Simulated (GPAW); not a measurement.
# Nb3Ru (Fm-3m) in GPAW: further runs

The runs below take Nb3Ru through band structure, equation of state, with PBEsol, LDA.

Everything below comes from runs of GPAW 26.7.0. Logs are shortened: lines on timing, memory, paths and dates and some standing lists are left out, and cuts for length are marked. The log counts tension as positive stress, the text compression.

## 1. The crystal as given

The structure is cubic, space group Fm-3m (No. 225). The conventional cell has a = 6.464 Å, b = 6.464 Å, c = 6.464 Å, α = 90.00°, β = 90.00°, γ = 90.00°. Ru (site symmetry m-3m) has 8 Nb at 2.80 Å as nearest neighbours. Around Nb (site symmetry m-3m) lie 8 Nb at 2.80 Å. Around Nb (site symmetry -43m) lie 4 Ru at 2.80 Å and 4 Nb at 2.80 Å.

The cell comes from a database or a generator and needn't be the stable form of this composition.

## 2. Band structure, PBEsol

Input file run.py:

```python
from ase import Atoms
from ase.dft.bandgap import bandgap
from ase.io import write
from ase.units import GPa
from gpaw import GPAW, PW, setup_paths

setup_paths.insert(0, '.')

atoms = Atoms(['Ru', 'Nb', 'Nb', 'Nb'],
              cell=[[0.0, 3.23185431, 3.23185431],
                    [3.23185431, 0.0, 3.23185431],
                    [3.23185431, 3.23185431, 0.0]],
              scaled_positions=[[0.0, 0.0, 0.0],
                                [0.5, 0.5, 0.5],
                                [0.75, 0.75, 0.75],
                                [0.25, 0.25, 0.25]],
              pbc=True)

calc = GPAW(mode=PW(600),
            xc='PBEsol',
            kpts={'size': (7, 7, 7), 'gamma': True},
            occupations={'name': 'fermi-dirac', 'width': 0.05},
            nbands=49,
            convergence={'density': 1e-05, 'energy': 1e-05},
            maxiter=150,
            txt='gpaw.txt')
atoms.calc = calc
energy = atoms.get_potential_energy()
forces = atoms.get_forces()
stress = atoms.get_stress()
calc.write('gs.gpw')
write('result.traj', atoms)
print(f'Energy: {energy:.6f} eV')
print('Forces (eV/A):')
print(forces.round(4))
print('Stress (GPa):', (stress / GPa).round(3))
print('Fermi level:', round(calc.get_fermi_level(), 4), 'eV')
print(f'Gap: {bandgap(calc)[0]:.4f} eV, direct: {bandgap(calc, direct=True)[0]:.4f} eV')

path = atoms.cell.bandpath('GXWKGLUWLK,UX', npoints=80, eps=1e-4)
bs_calc = calc.fixed_density(kpts=path, symmetry='off', nbands=68,
                             convergence={'bands': 'CBM+6.0', 'eigenstates': 1e-6}, txt='bands.txt')
bs = bs_calc.band_structure()
bs.write('bs.json')
print(f'Gap on the path: {bandgap(bs_calc)[0]:.4f} eV')
```

Potentials or basis: PAW data sets generated in the run's folder for this functional, pw.

Launch:

```
gpaw-setup -f PBEsol Nb Ru
OMP_NUM_THREADS=1 python run.py
```

gpaw.txt:

```text
__  _  _
 | _ |_)|_||  |
 |__||  | ||/\| - 26.7.0

Input parameters:
  mode=PW(ecut=600.0),
  convergence={'density': 1e-05, 'energy': 1e-05},
  kpts=MonkhorstPack(size=(7, 7, 7), gamma=True),
  maxiter=150,
  nbands=49,
  occupations=Occupations(name='fermi-dirac', width=0.05),
  xc=XC(name='PBEsol')

Diagonalizing LCAO Hamiltonian
Converting LCAO to pw mode

                      Nb

                 Nb

            Nb

       Ru

Atoms  # Å, Bohr magnetons
|   | symbol |        x |        y |        z |    initial magnetic moments |
|---|--------|----------|----------|----------|-----------------------------|
| 0 |     Ru | 0.000000 | 0.000000 | 0.000000 | ( 0.0000,  0.0000,  0.0000) |
| 1 |     Nb | 3.231854 | 3.231854 | 3.231854 | ( 0.0000,  0.0000,  0.0000) |
| 2 |     Nb | 4.847781 | 4.847781 | 4.847781 | ( 0.0000,  0.0000,  0.0000) |
| 3 |     Nb | 1.615927 | 1.615927 | 1.615927 | ( 0.0000,  0.0000,  0.0000) |

Unit cell  # Å
| periodic |        x |        y |        z |  lengths |    angles |
|----------|----------|----------|----------|----------|-----------|
|      yes | 0.000000 | 3.231854 | 3.231854 | 4.570532 | 60.000000 |
|      yes | 3.231854 | 0.000000 | 3.231854 | 4.570532 | 60.000000 |
|      yes | 3.231854 | 3.231854 | 0.000000 | 4.570532 | 60.000000 |

Number of symmetries: 48
Symmetry operations  # r_c * U_cc + t_c -> r_c
|    | kind |            matrix            |
|----|------|------------------------------|
|  0 |  σ   |  1, 0, 0,  1, 0,-1,  1,-1, 0 |
|  1 |  C2  |  1, 0, 0,  1,-1, 0,  1, 0,-1 |
|  2 |  E   |  1, 0, 0,  0, 1, 0,  0, 0, 1 |
|  3 |  σ   |  1, 0, 0,  0, 0, 1,  0, 1, 0 |
|  4 |  C4  |  1, 0,-1,  1, 0, 0,  1,-1, 0 |
|  5 |  S6  |  1, 0,-1,  1,-1, 0,  1, 0, 0 |
|  6 |  σ   |  1, 0,-1,  0, 1,-1,  0, 0,-1 |
|  7 |  C3  |  1, 0,-1,  0, 0,-1,  0, 1,-1 |
|  8 |  S6  |  1,-1, 0,  1, 0, 0,  1, 0,-1 |
|  9 |  C4  |  1,-1, 0,  1, 0,-1,  1, 0, 0 |
| 10 |  C3  |  1,-1, 0,  0,-1, 1,  0,-1, 0 |
| 11 |  σ   |  1,-1, 0,  0,-1, 0,  0,-1, 1 |
| 12 |  σ   |  0, 1, 0,  1, 0, 0,  0, 0, 1 |
| 13 |  C4  |  0, 1, 0,  0, 1,-1, -1, 1, 0 |
| 14 |  C3  |  0, 1, 0,  0, 0, 1,  1, 0, 0 |
| 15 |  S6  |  0, 1, 0, -1, 1, 0,  0, 1,-1 |
| 16 |  C2  |  0, 1,-1,  1, 0,-1,  0, 0,-1 |
| 17 |  σ   |  0, 1,-1,  0, 1, 0, -1, 1, 0 |
| 18 |  S4  |  0, 1,-1,  0, 0,-1,  1, 0,-1 |
| 19 |  C4  |  0, 1,-1, -1, 1, 0,  0, 1, 0 |
| 20 |  C3  |  0, 0, 1,  1, 0, 0,  0, 1, 0 |
| 21 |  σ   |  0, 0, 1,  0, 1, 0,  1, 0, 0 |
| 22 |  S6  |  0, 0, 1,  0,-1, 1, -1, 0, 1 |
| 23 |  C4  |  0, 0, 1, -1, 0, 1,  0,-1, 1 |
| 24 |  S4  |  0, 0,-1,  1, 0,-1,  0, 1,-1 |
| 25 |  C3  |  0, 0,-1,  0, 1,-1,  1, 0,-1 |
| 26 |  C2  |  0, 0,-1,  0,-1, 0, -1, 0, 0 |
| 27 |  S6  |  0, 0,-1, -1, 0, 0,  0,-1, 0 |
| 28 |  S4  |  0,-1, 1,  1,-1, 0,  0,-1, 0 |
| 29 |  C4  |  0,-1, 1,  0, 0, 1, -1, 0, 1 |
| 30 |  C2  |  0,-1, 1,  0,-1, 0,  1,-1, 0 |
| 31 |  σ   |  0,-1, 1, -1, 0, 1,  0, 0, 1 |
| 32 |  C3  |  0,-1, 0,  1,-1, 0,  0,-1, 1 |
| 33 |  S6  |  0,-1, 0,  0, 0,-1, -1, 0, 0 |
| 34 |  S4  |  0,-1, 0,  0,-1, 1,  1,-1, 0 |
| 35 |  C2  |  0,-1, 0, -1, 0, 0,  0, 0,-1 |
| 36 |  C2  | -1, 1, 0,  0, 1, 0,  0, 1,-1 |
| 37 |  S6  | -1, 1, 0,  0, 1,-1,  0, 1, 0 |
| 38 |  S4  | -1, 1, 0, -1, 0, 1, -1, 0, 0 |
| 39 |  C3  | -1, 1, 0, -1, 0, 0, -1, 0, 1 |
| 40 |  S6  | -1, 0, 1,  0, 0, 1,  0,-1, 1 |
| 41 |  C2  | -1, 0, 1,  0,-1, 1,  0, 0, 1 |
| 42 |  C3  | -1, 0, 1, -1, 1, 0, -1, 0, 0 |
| 43 |  S4  | -1, 0, 1, -1, 0, 0, -1, 1, 0 |
| 44 |  C2  | -1, 0, 0,  0, 0,-1,  0,-1, 0 |
| 45 |  i   | -1, 0, 0,  0,-1, 0,  0, 0,-1 |
| 46 |  σ   | -1, 0, 0, -1, 1, 0, -1, 0, 1 |
| 47 |  C2  | -1, 0, 0, -1, 0, 1, -1, 1, 0 |

BZ-sampling:
  Number of BZ points: 343
  Number of IBZ points: 20

  Monkhorst-Pack size: [7, 7, 7]
  Monkhorst-Pack shift: [0, 0, 0]

K-points  # in reciprocal-cell coordinates
|     |                                coordinates |     weight |
|-----|--------------------------------------------|------------|
|   0 | (  0.00000000,   0.00000000,   0.00000000) | 0.00291545 |
|   1 | (  0.14285714,   0.14285714,   0.00000000) | 0.01749271 |
|   2 | (  0.14285714,   0.14285714,   0.14285714) | 0.02332362 |
|   3 | (  0.28571429,   0.14285714,   0.14285714) | 0.03498542 |
|   4 | (  0.28571429,   0.28571429,   0.00000000) | 0.01749271 |
|   5 | (  0.28571429,   0.28571429,   0.14285714) | 0.06997085 |
|   6 | (  0.28571429,   0.28571429,   0.28571429) | 0.02332362 |
|   7 | (  0.42857143,  -0.28571429,  -0.28571429) | 0.03498542 |
|   8 | (  0.42857143,   0.28571429,  -0.42857143) | 0.13994169 |
|   9 | (  0.42857143,   0.28571429,  -0.28571429) | 0.06997085 |
| ... |                                            |            |
|  19 | (  0.42857143,   0.42857143,   0.42857143) | 0.02332362 |

Plane wave coefficients: 2266
Cutoff: 600.0 eV

Spin-components: 1 (collinear spins)
Bands:           49
Projectors:      24
Spin-degeneracy: 2
Datatype:        complex128

Parallelization:
  kpt:    1
  domain: 1
  band:   1

Density:
  Valence electrons: 55.0
  Components: 1
  Grid points: [27 27 27]
  Charge: 0.0  # |e|

Potential:
  Grid points: [27 27 27]

species:
  Ru:
    name:    Ruthenium
    Z:       44.0
    valence: 16
    core:    28
    charge:  0.0  # [|e|]
    compensation charges:
      type: gauss
      rc: 0.39  # [Å]
      lmax: 2
    cutoffs:
      filter: 2.16  # [Å]
      core: 1.30  # [Å]
    projectors
    | kind |    occ | energy [eV] | rcut [Å] |
    |------|--------|-------------|----------|
    |   4s |  2.000 |     -76.260 |    1.281 |
    |   5s |  1.000 |      -4.265 |    1.281 |
    |   4p |  6.000 |     -46.387 |    1.286 |
    |   5p |  0.000 |      -0.866 |    1.286 |
    |   4d |  7.000 |      -5.218 |    1.254 |
    |    d |        |      21.994 |    1.254 |

    Using partial waves for Ru as LCAO basis

  Nb:
    name:    Niobium
    Z:       41.0
    valence: 13
    core:    28
    charge:  0.0  # [|e|]
    compensation charges:
      type: gauss
      rc: 0.40  # [Å]
      lmax: 2
    cutoffs:
      filter: 2.35  # [Å]
      core: 1.51  # [Å]
    projectors
    | kind |    occ | energy [eV] | rcut [Å] |
    |------|--------|-------------|----------|
    |   4s |  2.000 |     -58.318 |    1.323 |
    |   5s |  1.000 |      -4.011 |    1.323 |
    |   4p |  6.000 |     -34.497 |    1.323 |
    |   5p |  0.000 |      -1.086 |    1.323 |
    |   4d |  4.000 |      -3.056 |    1.244 |
    |    d |        |      24.155 |    1.244 |

    Using partial waves for Nb as LCAO basis

Reference energy: -434727.874740  # eV

eigensolver:
  PPCG
  Converge bands: occupied
  niter=2

density mixing:
  MSR1-Mixer
  Pratt-step length: 0.05
  Maximum mixing coefficient: 0.75
  Old densities: 10
  SVD Regularization: 0.005
  Good broyden scale: 1.0
  Trust region scale: 1.0
  Backstep threshold: 4.0
  History deletion threshold: 6.0
  Fourier metric: weight=20.0, sigma=0.015

occupation numbers:
  Fermi-Dirac:
    width: 0.0500  # eV

poisson solver:
  ecut: 4800.0  # eV

xc functional:
  name: PBEsol with 2 nearest neighbor stencil

convergence criteria:
- Maximum integral of absolute [dens]ity change: 1e-05 electrons / valence electron
- Maximum [total energy] change in last 3 cyles: 1e-05 eV / valence electron
- Maximum integral of absolute [eigenst]ate change: 4e-08 eV^2 / valence electron
maximum number of iterations: 150

SCF iterations
|iter     | |      energy | eigst |  dens |
|---------|-|-------------|-------|-------|
|iter:   1| |  -47.443150 | +0.21 |       |
|iter:   2| |  -46.875200 | -1.97 | -1.02 |
|iter:   3| |  -45.426752 | -1.10 | -1.05 |
|iter:   4| |  -44.622867 | -1.63 | -1.27 |
|iter:   5| |  -44.417541 | -2.64 | -1.67 |
|iter:   6| |  -44.413908 | -3.92 | -2.02 |
|iter:   7| |  -44.412362 | -3.80 | -2.17 |
|iter:   8| |  -44.412005 | -4.83 | -2.99 |
|iter:   9| |  -44.412006c| -6.76 | -3.80 |
|iter:  10| |  -44.412011c| -7.34 | -4.07 |
|iter:  11| |  -44.412010c| -8.30c| -5.14c|

Converged in 11 steps
Energy contributions relative to reference atoms: (reference = -434727.874740)

Energy contributions:
  Kinetic:         -18.381820
  Coulomb:          -0.911545
  Zero:             -0.307860
  External:          0.000000
  Xc:              -24.801421
  Entropy:          -0.018730
  Spinorbit:         0.000000
  ----------------------------
  Free energy:     -44.421375
  Extrapolated:    -44.412010

dipole moment: (-22.712813, -22.712813, -22.712813)  # |e|*Ang

Fermi level: 11.790
Eigenvalues  # (at kpt = [0.000, 0.000, 0.000])
| band index |      eig [eV] | occ [0-2] |
|------------|---------------|-----------|
|          0 |       -60.778 |     2.000 |
|        ... |               |           |
|         20 |         9.363 |     2.000 |
|         21 |         9.363 |     2.000 |
|         22 |        10.053 |     2.000 |
|         23 |        10.053 |     2.000 |
|         24 |        10.053 |     2.000 |
|         25 |        11.447 |     1.998 |
[... 8 lines left out ...]
|         34 |        16.377 |     0.000 |
|         35 |        16.377 |     0.000 |
|        ... |               |           |
|         48 |        30.576 |     0.000 |

No gap
No difference between direct/indirect transitions

Forces  # eV/Ang
|       x |        y |        z |
|---------|----------|----------|
| 0.00000 | -0.00000 | -0.00000 |  # Ru   0
| 0.00000 | -0.00000 |  0.00000 |  # Nb   1
| 0.00000 |  0.00000 |  0.00000 |  # Nb   2
| 0.00000 | -0.00000 | -0.00000 |  # Nb   3

Stress tensor  # eV/Ang^3
|        x |         y |         z |
|----------|-----------|-----------|
| 0.052008 |  0.000000 |  0.000000 |
| 0.000000 |  0.052008 | -0.000000 |
| 0.000000 | -0.000000 |  0.052008 |

# Writing to gs.gpw (mode='')
```

Run time: 2.9 min. Hardware: 1 thread of Arm Neoverse V2, shared host; peak memory 0.5 GiB.

Results:

| Item | Value |
| --- | --- |
| Free energy | -44.4214 eV |
| Pressure | -8.3 GPa |
| Band gap along the path | none (metal or under the smearing width) |

Levels at the corners of the path, in eV from the Fermi level:
| point | band 25 | band 26 | band 27 | band 28 | band 29 | band 30 | band 31 | band 32 |
| --- | --- | --- | --- | --- | --- | --- | --- | --- |
| Γ | -1.74 | -0.34 | -0.34 | -0.34 | 0.88 | 0.88 | 3.64 | 3.64 |
| X | -0.32 | -0.32 | 0.35 | 0.53 | 0.53 | 1.21 | 2.01 | 2.01 |
| W | -1.13 | -0.64 | -0.61 | -0.61 | 0.55 | 1.22 | 1.22 | 2.01 |
| K | -1.04 | -0.58 | -0.50 | 0.21 | 0.51 | 1.07 | 1.11 | 2.03 |
| Γ | -1.74 | -0.34 | -0.34 | -0.34 | 0.88 | 0.88 | 3.64 | 3.64 |
| L | -2.16 | -1.60 | -1.51 | -1.51 | 1.45 | 1.45 | 2.26 | 2.26 |
| U | -1.04 | -0.58 | -0.50 | 0.21 | 0.51 | 1.07 | 1.11 | 2.03 |
| W | -1.13 | -0.64 | -0.61 | -0.61 | 0.55 | 1.22 | 1.22 | 2.01 |
| L | -2.16 | -1.60 | -1.51 | -1.51 | 1.45 | 1.45 | 2.26 | 2.26 |
| K | -1.04 | -0.58 | -0.50 | 0.21 | 0.51 | 1.07 | 1.11 | 2.03 |
| U | -1.04 | -0.58 | -0.50 | 0.21 | 0.51 | 1.07 | 1.11 | 2.03 |
| X | -0.32 | -0.32 | 0.35 | 0.53 | 0.53 | 1.21 | 2.01 | 2.01 |

(Part 1 of 2 ends here.)
